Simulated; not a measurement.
A crystal relaxed with r2SCAN has space group Cmc2_1 (No. 36) and a = 7.808 Å, b = 4.617 Å, c = 4.132 Å.

```tsv
atom	site	x	y	z
Xx	8b	0.1651	0.1591	0.5678
O	4a	0.5000	0.7453	0.5003
O	8b	0.7909	0.8696	0.4184
```

r2SCAN gives an indirect gap of 9.36 eV, from k = (-0.109, 0.109, 0.370) to Γ; the least direct gap is 9.66 eV at Γ. The HSE06 gap is indirect, 10.63 eV (k = (-0.109, 0.109, 0.370) to Γ), below the direct gap of 10.89 eV at Γ. Meshes: r2SCAN 6×6×6, HSE06 6×6×6. r2SCAN's ε∞ is 2.9, 2.8 and 2.9 along x, y and z.

Task: Which element is Xx?
A. In
B. Al
C. B
D. Ga

Result: C. Xx is B: B2O3 (Cmc2_1) from a database structure. B has 4 O at 1.38–1.51 Å; O has 2 B at 1.38 Å; O has 3 B at 1.49–1.51 Å.

Spin-unpolarised throughout; all numbers are computed.

Where an edge lies off the special points, it is a point of the mesh or the k point where a search put PBE's edge or least direct gap, reused for the other functionals, whose own edges may lie a little apart.

Coordinates of k points refer to the reciprocal vectors of the primitive cell of the runs.

The meshes of the hybrids are coarse, so their gaps aren't converged to the digits shown.

Timing: 7 timed runs behind this (inputs of 10 atoms) took 11 s to 7.6 min of wall time each (median 59 s), on 4 threads of AMD EPYC (Zen 3). Among them: PBE band structure, 11 s; r2SCAN single point, 12 s; r2SCAN relaxation, 59 s; HSE06 single point, 6 min. Each time covers all that its run computed. The hosts were shared with other jobs. The program was a development build.
